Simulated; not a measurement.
## CaTiO$_{3}$: relaxation

input.yaml:

```yaml
crystal:
  lattice:
    - [2.67578043, 2.70807955, -3.8123058]
    - [2.67578043, -2.70807955, 0.0]
    - [2.67578043, 2.70807955, 3.8123058]
  atoms:
    - { symbol: Ca, position: [0.25, 0.5, 0.25] }
    - { symbol: Ca, position: [0.75, 0.5, 0.75] }
    - { symbol: Ti, position: [0.25, 0.0, 0.75] }
    - { symbol: Ti, position: [0.75, 0.0, 0.25] }
    - { symbol: O, position: [0.0, 0.0, 0.0] }
    - { symbol: O, position: [0.5, 0.0, 0.5] }
    - { symbol: O, position: [0.0, 0.0, 0.5] }
    - { symbol: O, position: [0.5, 0.0, 0.0] }
    - { symbol: O, position: [0.25, 0.5, 0.75] }
    - { symbol: O, position: [0.75, 0.5, 0.25] }
  symmetry: { tolerance: 0.0003 }
kpoints:
  mp_grid: { grid: [4, 5, 4], shift: [0, 0, 0] }
magnetization:
  spin_polarized: false
scf:
  occupations: { method: fermi_dirac }
  lower_state_search: "off"
hamiltonian:
  pseudopotentials: { kind: paw }
  xc: r2scan
basis:
  ecutwfc: 500
  fft_grid_basis: typed
relax:
  max_steps: 40
  cell: { p_target: 5.0 }
output:
  forces: true
  stress: true
  eigenvalues: true
  populations: true
  elf: true
  write_potential: true
  volumetric_format: npy
  dos:
    e_range: [-12, 8]
    de: 0.05
    projected: { site_lists: { Ca: [Ca], O: [O], Ti: [Ti] } }
  bader: false
checkpoint:
  read: saved_state
```

Run with:

```bash
dft run input.yaml --threads 2 --pin off --max-ram 3584MiB --backend cpu --events-out ev --progress --plain --runs-dir out
```

Origin of the cell: a database entry, scaled a little.

The smearing width isn't typed, so it takes its default of 0.1 eV.

The saved state is a converged single point of the same cell.

Steps («new basis» is an SCF on plane waves selected anew at the same cell):

| step | ΔH (meV/atom) | max force component (eV/Å) | P (GPa) | volume (Å³) | SCF iterations | step was |
| --- | --- | --- | --- | --- | --- | --- |
| 1 | 0.0 | 0.000 | 7.14 | 110.50 | 6 | accepted |
| 2 | -1.1 | 0.000 | 5.25 | 111.45 | 6 | accepted |
| 3 | -1.2 | 0.000 | 5.05 | 111.56 | 4 | accepted |
| 4 | -1.2 | 0.000 | 5.01 | 111.57 | 4 | accepted |
| 5 | -1.3 | 0.000 | 5.01 | 111.57 | 6 | new basis |

The starting structure.

Space group Cmmm (No. 65); the run's cell has a = 5.388 Å, b = 3.807 Å, c = 5.388 Å, α = 90.49°, β = 90.08°, γ = 90.49°. Shortest distances: O–Ti 1.90 Å, O–O 2.68 Å, Ca–O 2.68 Å, Ca–Ti 3.29 Å.

After:

Space group Pm-3m (No. 221); the run's cell has a = 5.404 Å, b = 3.821 Å, c = 5.404 Å, α = 90.00°, β = 90.01°, γ = 90.00°. Shortest distances: O–Ti 1.91 Å, Ca–O 2.70 Å, O–O 2.70 Å, Ca–Ti 3.31 Å.

```
CELL_PARAMETERS angstrom
2.70180 2.70155 -3.82127
2.70198 -2.70172 0.00000
2.70180 2.70155 3.82127
ATOMIC_POSITIONS crystal
Ca 0.25000 0.50000 0.25000
Ca 0.75000 0.50000 0.75000
Ti 0.25000 0.00000 0.75000
Ti 0.75000 0.00000 0.25000
O 0.00000 0.00000 0.00000
O 0.50000 0.00000 0.50000
O 0.00000 0.00000 0.50000
O 0.50000 0.00000 0.00000
O 0.25000 0.50000 0.75000
O 0.75000 0.50000 0.25000
```

```yaml
Enthalpy_lowered_by: 1.3 meV/atom
Volume_change: 0.97 %
Final_pressure: 5.01 GPa
Relaxation_steps_listed: 5
```

Caveats: the relaxation held the start's symmetry, so the end may be a saddle point.

Time: 55 s on 2 threads of Arm Neoverse V2 (shared host), peak memory 0.68 GiB, from a saved density.
